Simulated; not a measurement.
# LaPd2Ge2 (I4/mmm): from the first guess to the electronic structure

Aim: bring LaPd2Ge2 (I4/mmm) to zero pressure, then compute its bands, density of states and charges.

Method: DFT PBE, scalar-relativistic, plane waves, PAW.

### Step 1. Starting point

Symmetry: I4/mmm, No. 139, tetragonal system. Conventional cell: a = 4.390 Å, b = 4.390 Å, c = 10.104 Å, α = 90.00°, β = 90.00°, γ = 90.00°. La (site symmetry 4/mmm) has 8 Pd at 3.35 Å and 10 Ge at 3.35 to 3.80 Å as nearest neighbours. Ge (site symmetry 4mm) is surrounded by 1 Ge at 2.51 Å and 4 Pd at 2.54 Å. Pd (site symmetry -4m2) has 4 Ge at 2.54 Å as nearest neighbours.

As a file:

```
CELL_PARAMETERS angstrom
-2.19478 2.19478 5.05204
2.19478 -2.19478 5.05204
2.19478 2.19478 -5.05204
ATOMIC_POSITIONS crystal
La 0.00000 0.00000 0.00000
Ge 0.62413 0.62413 0.00000
Ge 0.37587 0.37587 0.00000
Pd 0.25000 0.75000 0.50000
Pd 0.75000 0.25000 0.50000
```

### Step 2. Full relaxation

input.yaml

```yaml
crystal:
  lattice:
    - [-2.1947805188, 2.1947805188, 5.0520389675]
    - [2.1947805188, -2.1947805188, 5.0520389675]
    - [2.1947805188, 2.1947805188, -5.0520389675]
  atoms:
    - { symbol: La, position: [0.0, 0.0, 0.0] }
    - { symbol: Ge, position: [0.62413204, 0.62413204, 0.0] }
    - { symbol: Ge, position: [0.37586796, 0.37586796, 0.0] }
    - { symbol: Pd, position: [0.25, 0.75, 0.5] }
    - { symbol: Pd, position: [0.75, 0.25, 0.5] }
basis:
  ecutwfc: 420
  ecutrho_ratio: 4
kpoints:
  mp_grid: { grid: [12, 12, 12] }
hamiltonian:
  xc: pbe
scf:
  occupations: { method: gaussian, width: 0.05 }
output:
  forces: true
  stress: true
  eigenvalues: true
relax:
  f_tol: 0.01
  max_steps: 60
  cell: { stress_tol: 0.04 }
```

The run is started by

```bash
$ dft run input.yaml --threads 2 --pin off --max-ram 5120MiB --backend cpu --events-out ev --progress --plain --runs-dir out
```

What it wrote (excerpt; [...] marks lines left out):

```text
Warning: RAYON_NUM_THREADS=2 ignored (pool sized by the plan → 2); use --threads N
[...]
Pseudopotentials: kind: paw
Pseudopotential: La, paw, valence charge 11, recommended cutoff 420 eV (normal), La.paw
Pseudopotential: Ge, paw, valence charge 14, recommended cutoff 420 eV (normal), Ge.paw
Pseudopotential: Pd, paw, valence charge 18, recommended cutoff 420 eV (normal), Pd.paw
Functional definition: PBE
[...]
Crystal: 5 atoms, lattice volume = 97.344 Å³
Basis set: ecut = 420 eV, 1929 PW (Γ), exchange–correlation on 80×80×80 points (8 copies of the dense FFT grid, shifted against one another)
Bands: 45, of which v1, the nominal top of the filled ones, is band 38 counted from 1 (37 counted from 0)
Symmetry: 16 space group operations
Space group: I4/mmm (ITA 139), of the structure as read, at distance tolerance 4.6e-5 Å
k-points: 163 of 1728
[...]
SCF iter   1: F=—  HF=-28789.985718 eV  |F-HF|=—  |Δ(HF+E_count)|=         —  Δρ=2.72e-3  dr2=9.66e-3  ethr=1.77e-3  ⟨swp⟩=5.9  Hψ=25648  notcnv=0  defer=1
[...]
relax step   1: F+E_penalty+E_count = -28789.98495975 eV  Δ(F+E_penalty+E_count) = +0.000e0 eV  max|allowed force component| = 5.056e-2 eV/Å  Δτ_max = 0.0000 Å  P = +2.084 GPa  Ω = 97.344 Å³  (7 SCF iters, dr2 threshold 1.00e-7 eV, accepted)
[...]
SCF converged after 7 iterations
Free energy (F): -28789.996957 eV
[...]
E sigma→0 (E₀):  -28789.994948 eV
Entropy (-TS):   -0.004016 eV (-0.803 meV/atom)
Fermi energy:    14.232943 eV
[...]
--- Forces (eV/Å), atoms counted from 1 ---
  atom   1  La    -0.00000000     0.00000000     0.00000000
  atom   2  Ge     0.00000000    -0.00000000    -0.00120508
  atom   3  Ge     0.00000000     0.00000000     0.00120508
  atom   4  Pd     0.00000000    -0.00000000     0.00000000
  atom   5  Pd     0.00000000    -0.00000000     0.00000000
[...]
--- Stress (GPa, compression-positive) ---
       -0.006105       0.000000       0.000000
        0.000000      -0.006105       0.000000
        0.000000      -0.000000       0.013992
  P = ⅓ Tr σ = 0.0006 GPa (0.006 kbar)
--- Band table (eV; the first three rows and the last of 163) ---
[...]
--- Relaxed structure (5 steps of the walk, 5 accepted, 1 SCFs on fresh bases) ---
  F+E_penalty+E_count = -28789.99695651 eV   max|allowed force component| = 1.205e-3 eV/Å   (the final SCF, on the basis selected at the relaxed cell)
  cell:  # Å, volume = 99.1626 Å³
    - [-2.2049066435084486, 2.2049066435084486, 5.099265522914891]
    - [2.2049066435084486, -2.2049066435084486, 5.099265522914891]
    - [2.2049066435084486, 2.2049066435084486, -5.099265522914891]
  atoms:
    - { symbol: La, position: [-6.438205521336393e-21, -6.438205521336488e-21, -8.569380606421576e-35] }
    - { symbol: Ge, position: [0.6241519378380262, 0.6241519378380262, -1.2430018163171846e-34] }
    - { symbol: Ge, position: [0.3758480621619737, 0.3758480621619737, -1.4849110822659704e-34] }
    - { symbol: Pd, position: [0.24999999999999997, 0.75, 0.5] }
    - { symbol: Pd, position: [0.75, 0.24999999999999997, 0.5] }
```

It took 2.3 min on 2 threads of Arm Neoverse V1, shared host; peak memory 0.81 GiB.

How the relaxation went:

```
step  energy from step 1 (meV/atom)  largest force component (eV/Å)  pressure (GPa)  volume (Å³/atom)
   1                            0.0                           0.051            2.08            19.469
   2                           -2.0                           0.034           -0.71            19.969
   3                           -2.3                           0.009           -0.03            19.838
   4                           -2.3                           0.012           -0.01            19.838
   5                           -2.3                           0.001            0.00            19.833
   6                           -2.4                           0.001            0.00            19.833
```

Step 1 is the start. Step 6 repeats the geometry before it on a plane-wave basis chosen anew for the final cell, which shifts the energy by -0.1 meV/atom.

Read off: volume 19.833 Å³/atom, pressure 0.00 GPa, metallic.

### Step 3. The cell, before and after

The cell before and after:

| cell as typed | before | after | change |
| --- | --- | --- | --- |
| a (Å) | 5.929 | 5.977 | +0.8 % |
| b (Å) | 5.929 | 5.977 | +0.8 % |
| c (Å) | 5.929 | 5.977 | +0.8 % |
| α (°) | 136.55 | 136.71 | +0.16° |
| β (°) | 136.55 | 136.71 | +0.16° |
| γ (°) | 63.13 | 62.89 | -0.24° |
| volume (Å³/atom) | 19.469 | 19.833 | +1.9 % |
| shortest distance (Å) | 2.508 | 2.532 | +1.0 % |
| space group | I4/mmm | I4/mmm | same |

### Step 4. The electronic structure

input.yaml

```yaml
crystal:
  lattice:
    - [-2.2049066435, 2.2049066435, 5.0992655229]
    - [2.2049066435, -2.2049066435, 5.0992655229]
    - [2.2049066435, 2.2049066435, -5.0992655229]
  atoms:
    - { symbol: La, position: [0.0, 0.0, 0.0] }
    - { symbol: Ge, position: [0.6241519378, 0.6241519378, 0.0] }
    - { symbol: Ge, position: [0.3758480622, 0.3758480622, 0.0] }
    - { symbol: Pd, position: [0.25, 0.75, 0.5] }
    - { symbol: Pd, position: [0.75, 0.25, 0.5] }
basis:
  ecutwfc: 420
  ecutrho_ratio: 4
kpoints:
  mp_grid: { grid: [12, 12, 12] }
  band_path:
    path:
      - [[0.0, 0.0, 0.0], [0.0, 0.0, 0.5], [0.25, 0.25, 0.25], [0.0, 0.5, 0.0], [0.0, 0.0, 0.0], [0.5, 0.5, -0.5], [0.29674177, 0.70325823, -0.29674177]]
      - [[-0.29674177, 0.29674177, 0.29674177], [0.0, 0.0, 0.0]]
      - [[0.0, 0.0, 0.5], [-0.09348354, 0.09348354, 0.5]]
      - [[0.5, 0.5, -0.09348354], [0.5, 0.5, -0.5]]
    npoints: 14
hamiltonian:
  xc: pbe
scf:
  occupations: { method: gaussian, width: 0.05 }
  n_extra_bands: 22
output:
  forces: true
  stress: true
  eigenvalues: true
  populations: true
  hubbard: { sites: [{ species: La, l: f }] }
  dos: { projected: true, de: 0.02, nscf_kmesh: { grid: [18, 18, 18] } }
  bader: true
```

The run is started by

```bash
$ dft run input.yaml --threads 2 --pin off --max-ram 5120MiB --backend cpu --events-out ev --progress --plain --runs-dir out
```

What it wrote:

```text
Warning: RAYON_NUM_THREADS=2 ignored (pool sized by the plan → 2); use --threads N
La: projections on atomic orbitals take those of the free atom [Kr 4d10] 4f0 5s2 5p6 5d1 6s2, of charge +0.00 (hamiltonian.pseudopotentials.projection_atoms); the dataset's partial waves leave at most 1.9e-5 of an orbital's norm unspanned inside its sphere
scf.n_extra_bands = 22 over 38 filled bands (N_el = 75.0): the run solves 60 bands
Engine: dft, aarch64-unknown-linux-gnu
[... 5 set-up lines as earlier in the session ...]
  parameter kappa = 0.804
  parameter beta = 0.06672455060314922
  exchange = pbe_x(kappa = kappa, mu = beta*pi^2/3)
  correlation = pbe_c(beta = beta)
Crystal: 5 atoms, lattice volume = 99.163 Å³
Basis set: ecut = 420 eV, 1945 PW (Γ), exchange–correlation on 80×80×80 points (8 copies of the dense FFT grid, shifted against one another)
Bands: 60, of which v1, the nominal top of the filled ones, is band 38 counted from 1 (37 counted from 0)
[... 2 set-up lines as earlier in the session ...]
k-points: 163 of 1728
Non-local potential: La, projectors of the file, l = 0: 3, l = 1: 2, l = 2: 2, l = 3: 3
Non-local potential: Ge, projectors of the file, l = 0: 2, l = 1: 2, l = 2: 3, l = 3: 1
Non-local potential: Pd, projectors of the file, l = 0: 2, l = 1: 2, l = 2: 2, l = 3: 1
PAW form: soft (Blöchl's): semilocal exchange-correlation on the pseudo side does not see the compensation charge
PAW one-centre angular grid: La, 590 points (default); XC on 64 Gauss nodes
PAW one-centre angular grid: Ge, 590 points (default); XC on 64 Gauss nodes
PAW one-centre angular grid: Pd, 590 points (default); XC on 64 Gauss nodes
Initial density: superposition of atomic densities (neutral atoms: chi_scale 0, normalization atom), corrected by the library's trained network
Initial wavefunctions: pseudopotential atomic-orbital guess
Functional: x = pbe(κ = 0.804, μ = 0.2195149727645171), c = pbe(β = 0.06672455060314922)
SCF iter   1: F=—  HF=-28789.997516 eV  |F-HF|=—  |Δ(HF+E_count)|=         —  Δρ=2.68e-3  dr2=9.97e-3  ethr=1.77e-3  ⟨swp⟩=5.6  Hψ=37168  notcnv=0  defer=649
preconditioner: auto → Kerker (q_TF=auto, 2.604 Å⁻¹)  [metal: Δε(μ)=0.005 eV  Ē_g=17.156 eV  σ=0.050 eV  W_gap=0.05  n_scr=32 (ndim 8)  ℏωp=28.2 eV  f_vac=0.000  D(μ)=3.17/eV (n_scr^D=30)]
SCF iter   2: F=—  HF=-28789.997116 eV  |F-HF|=—  |Δ(HF+E_count)|=   4.00e-4  Δρ=1.36e-3  dr2=2.68e-3  ethr=1.33e-5  ⟨swp⟩=2.0  Hψ=14498  notcnv=0  defer=1077
SCF iter   3: F=—  HF=-28789.996993 eV  |F-HF|=—  |Δ(HF+E_count)|=   1.23e-4  Δρ=2.96e-4  dr2=1.35e-4  ethr=3.57e-6  ⟨swp⟩=2.0  Hψ=9952  notcnv=0  defer=1077
SCF iter   4: F=—  HF=-28789.996982 eV  |F-HF|=—  |Δ(HF+E_count)|=   1.05e-5  Δρ=7.98e-5  dr2=9.64e-6  ethr=1.80e-7  ⟨swp⟩=2.1  Hψ=12010  notcnv=0  defer=1077
SCF iter   5: F=—  HF=-28789.996958 eV  |F-HF|=—  |Δ(HF+E_count)|=   2.40e-5  Δρ=4.91e-5  dr2=3.17e-6  ethr=1.29e-8  ⟨swp⟩=2.0  Hψ=12452  notcnv=0  defer=1077
SCF iter   6: F=—  HF=-28789.996957 eV  |F-HF|=—  |Δ(HF+E_count)|=   1.41e-6  Δρ=1.69e-5  dr2=6.80e-7  ethr=4.23e-9  ⟨swp⟩=2.1  Hψ=12218  notcnv=0  defer=1077
SCF iter   7: F=-28789.996956 eV  HF=-28789.996957 eV  |F-HF|=1.77e-8  |Δ(HF+E_count)|=   7.63e-8  Δρ=4.50e-6  dr2=2.81e-8  ethr=1.33e-10  ⟨swp⟩=8.8  Hψ=49119  notcnv=0
SCF 1 converged in 7 iterations: F = -28789.996956 eV  dr2 = 2.81e-8
NSCF: frozen V_eff on 130 k-points
NSCF: frozen V_eff on 480 k-points
SCF converged after 7 iterations
Free energy (F): -28789.996956 eV
Harris-Foulkes:  -28789.996957 eV  (|F-HF|=1.77e-8)
Internal energy: -28789.992940 eV  (E = F + TS)
E sigma→0 (E₀):  -28789.994948 eV
Entropy (-TS):   -0.004016 eV (-0.803 meV/atom)
Fermi energy:    14.232931 eV
--- Per-component energies (eV) ---
  E_band       = -632.379501
  E_kinetic    = 1443.834563
  E_local      = -9970.402202  (includes V_loc(G=0)·N_el)
  E_nonlocal   = 1365.912207
  E_hartree    = 4290.575374
  E_xc         = -629.556594
  E_vxc        = -702.473036  (∫ρ·V_xc dr)
  E_paw        = -16957.768713  (= ΣΔE_a)
  E_vpaw       = -1350.401318  (= ΣTr[D̂ρ^β])
  E_aug_tail   = 0.001011  (compensation charges beyond the density's cutoff)
  E_ewald      = -8332.588585
  E_smearing   = -0.004016  (= −TS)
  E_closure    = 0.000000  (closes the sum)
  Σ components = -28789.996956   (vs F -28789.996956, Δ=0.00e0)
--- Forces (eV/Å), atoms counted from 1 ---
  atom   1  La     0.00000000     0.00000000     0.00000000
  atom   2  Ge     0.00000000     0.00000000    -0.00125494
  atom   3  Ge     0.00000000     0.00000000     0.00125494
  atom   4  Pd    -0.00000000    -0.00000000     0.00000000
  atom   5  Pd    -0.00000000    -0.00000000     0.00000000
  max |Σ_I F_I| component: 1.39e-17 eV/Å
--- Stress (GPa, compression-positive) ---
       -0.006523       0.000000       0.000000
        0.000000      -0.006523       0.000000
        0.000000      -0.000000       0.013727
  P = ⅓ Tr σ = 0.0002 GPa (0.002 kbar)
--- Band table (eV; the first three rows and the last of 163) ---
  k-point 0: bands = ["-70.3103", "-70.3041", "-36.0695", "-36.0695", "-36.0661", "-36.0560", "-36.0190", "-36.0190", "-18.3207", "-10.0942", "-10.0232", "-10.0232", "-9.9589", "-9.9545", "-9.9545", "-9.9525", "-9.9510", "-9.9379", "-9.9147", "-2.0733", "-1.9699", "-1.9699", "3.7330", "6.4846", "8.8057", "10.0870", "10.0870", "10.2117", "11.4047", "11.4047", "11.7162", "11.7214", "12.1219", "12.3270", "12.9185", "13.0800", "13.0800", "14.0315", "15.3153", "15.3153", "16.1173", "16.3113", "16.3953", "16.4443", "16.4443", "17.1226", "17.2188", "17.2188", "17.8138", "18.5208", "18.8924", "19.5611", "19.9844", "19.9844", "23.1795", "23.8116", "23.8116", "24.6615", "24.6615", "24.9324"]
  k-point 1: bands = ["-70.3101", "-70.3043", "-36.0698", "-36.0658", "-36.0657", "-36.0563", "-36.0228", "-36.0187", "-18.3193", "-10.0942", "-10.0235", "-10.0234", "-9.9588", "-9.9549", "-9.9545", "-9.9522", "-9.9510", "-9.9380", "-9.9146", "-2.0709", "-1.9923", "-1.9814", "3.8389", "6.4934", "8.9055", "9.9244", "10.1475", "10.3180", "11.1404", "11.3662", "11.6747", "11.9248", "12.0484", "12.2947", "12.3410", "13.2460", "13.4184", "13.9322", "14.9278", "15.5184", "16.1894", "16.3190", "16.3995", "16.4333", "16.4389", "16.6463", "17.3101", "17.5010", "18.5307", "18.6050", "18.8312", "19.1678", "20.0931", "20.8031", "22.7608", "22.8309", "23.6185", "24.7288", "24.7356", "24.8109"]
  k-point 2: bands = ["-70.3096", "-70.3049", "-36.0709", "-36.0647", "-36.0572", "-36.0557", "-36.0331", "-36.0179", "-18.3155", "-10.0943", "-10.0243", "-10.0239", "-9.9585", "-9.9558", "-9.9546", "-9.9514", "-9.9509", "-9.9385", "-9.9143", "-2.0642", "-2.0455", "-2.0125", "4.1083", "6.5196", "9.1065", "9.7214", "10.3191", "10.4931", "10.8554", "11.0490", "11.6093", "11.8049", "11.8616", "12.0628", "12.1679", "13.5854", "13.6062", "13.7852", "14.3915", "15.8754", "16.3042", "16.3406", "16.4033", "16.4039", "16.4171", "16.4849", "17.6242", "17.6441", "17.7330", "18.5548", "19.6124", "20.4684", "20.6316", "20.6963", "21.3842", "23.0174", "23.0507", "24.9134", "24.9481", "25.2126"]
  k-point 162: bands = ["-70.3103", "-70.3041", "-36.0695", "-36.0695", "-36.0661", "-36.0560", "-36.0190", "-36.0190", "-18.3191", "-10.0948", "-10.0248", "-10.0248", "-9.9616", "-9.9528", "-9.9528", "-9.9499", "-9.9470", "-9.9419", "-9.9135", "-2.1470", "-1.9663", "-1.9663", "4.5058", "5.4293", "9.2160", "9.9633", "9.9633", "10.2338", "10.7602", "11.1500", "11.1500", "11.1587", "12.1214", "12.9183", "13.4592", "13.4592", "14.9529", "15.1349", "16.0881", "16.1345", "16.2126", "16.2126", "16.3655", "16.6190", "16.6190", "16.8914", "17.3282", "17.4347", "17.4347", "17.5192", "17.9083", "18.7929", "18.7929", "20.6781", "20.6781", "21.0640", "21.1440", "22.2826", "26.5674", "28.3777"]
--- Löwdin populations: 5 sites ---
  site symbol       q [e]
     0     La     10.8456
     1     Ge     14.6526
     2     Ge     14.6526
     3     Pd     17.2574
     4     Pd     17.2574
  spilling = 0.004458 (of n_electrons = 75.000000)
--- Bader charges: 5 sites ---
  site symbol  charge [e]  shift [e]
     0     La      1.5297     0.0000
     1     Ge     -0.1759     0.0007
     2     Ge     -0.1759     0.0007
     3     Pd     -0.5889     0.0007
     4     Pd     -0.5889     0.0007
  estimated error of the sums over rays = 6.7e-4 e
--- Occupation matrices: 1 shell (Löwdin-built; ε = 2.00e-2, provisional) ---
  La0 f_4F: site group D4h (4/mmm)
  La0 f_4F -      Tr n = 0.0910  λ = 0.010 0.010 0.011 0.011 0.016 0.016 0.017  [7× z3 0.14 Eu(0.57)]
  Tr n, λ and their labels are of the run-group-symmetrised matrices; stabiliser: 32 of 32 elements of G0×{1,Θ} (closed), max defect 4.9e-17 at τ = 4.2e-3
```

Run time: 2 min. Hardware: 2 threads of Arm Neoverse V1, shared host; peak memory 1.7 GiB.

In short: volume 19.833 Å³/atom, pressure 0.00 GPa, a metal on this mesh.

From the band file, the three levels under and over the Fermi level at the path's corners (eV, zero at the Fermi level):

```csv
point,filled,empty
Γ,-1.15 -1.15 -0.20,1.08 1.08 1.88
X,-0.88 -0.69 -0.62,1.89 1.92 2.02
P,-1.01 -0.65 -0.65,1.77 1.99 1.99
N,-2.37 -1.56 -0.28,1.19 1.61 1.65
M,-1.31 -0.77 -0.77,0.72 0.90 1.85
S,-2.74 -2.68 -0.23,0.06 0.20 1.76
S0,-2.74 -2.68 -0.23,0.06 0.20 1.76
R,-0.68 -0.68 -0.42,1.92 1.93 2.02
G,-0.68 -0.68 -0.42,1.92 1.93 2.02
```

Bands that cross the Fermi level on the path (counted from 0), with the number of crossings: 36: 3, 37: 7, 38: 3.

States per cell in windows of 1 eV (zero at the Fermi level), total and by projection:

| from | to | total | Pd 4d | La 4f | Ge 4p | La 5d |
| --- | --- | --- | --- | --- | --- | --- |
| -7 | -6 | 0.00 | 0.00 | 0.00 | 0.00 | 0.00 |
| -6 | -5 | 0.18 | 0.07 | 0.00 | 0.08 | 0.02 |
| -5 | -4 | 4.32 | 2.41 | 0.01 | 1.43 | 0.21 |
| -4 | -3 | 8.14 | 6.22 | 0.03 | 1.33 | 0.34 |
| -3 | -2 | 8.44 | 7.12 | 0.04 | 0.76 | 0.26 |
| -2 | -1 | 1.85 | 0.79 | 0.02 | 0.59 | 0.22 |
| -1 | 0 | 3.88 | 1.37 | 0.06 | 1.37 | 0.79 |
| 0 | 1 | 2.15 | 0.46 | 0.18 | 0.65 | 0.64 |
| 1 | 2 | 3.35 | 0.22 | 1.81 | 0.41 | 0.67 |
| 2 | 3 | 13.40 | 0.21 | 11.26 | 0.32 | 1.16 |
| 3 | 4 | 3.96 | 0.22 | 0.36 | 0.68 | 2.02 |
| 4 | 5 | 3.57 | 0.15 | 0.09 | 0.96 | 1.67 |
| 5 | 6 | 3.22 | 0.09 | 0.05 | 1.14 | 0.91 |

Below -7 eV the file holds 3.8 more states, down to its end at -10 eV.

The projection uses the shells of the potentials' files: it has no valence p orbitals on La, Pd, so such weight is missing from the shares.

### Step 5. What came out

| quantity | value |
| --- | --- |
| space group | I4/mmm (No. 139) |
| conventional cell | a = 4.410 Å, b = 4.410 Å, c = 10.199 Å, α = 90.00°, β = 90.00°, γ = 90.00° |
| volume | 19.833 Å³/atom |
| pressure | 0.00 GPa |
| gap | none (metal) |
| states at the Fermi level | 3.0 per eV per cell |
| Bader charges | La +1.53; Ge -0.18; Pd -0.59 e |

What this shows: Over the one relaxation shown the cell moved from 19.47 to 19.83 Å³/atom, a change of +1.9 %, where the pressure is zero within 0.01 GPa. Bands cross the Fermi level, so it is a metal at this level; the largest share of the states at the Fermi level is Ge 4p (32 % of the projected weight, then La 5d with 30 %). La gives up the most charge, +1.53 e by Bader's partition.
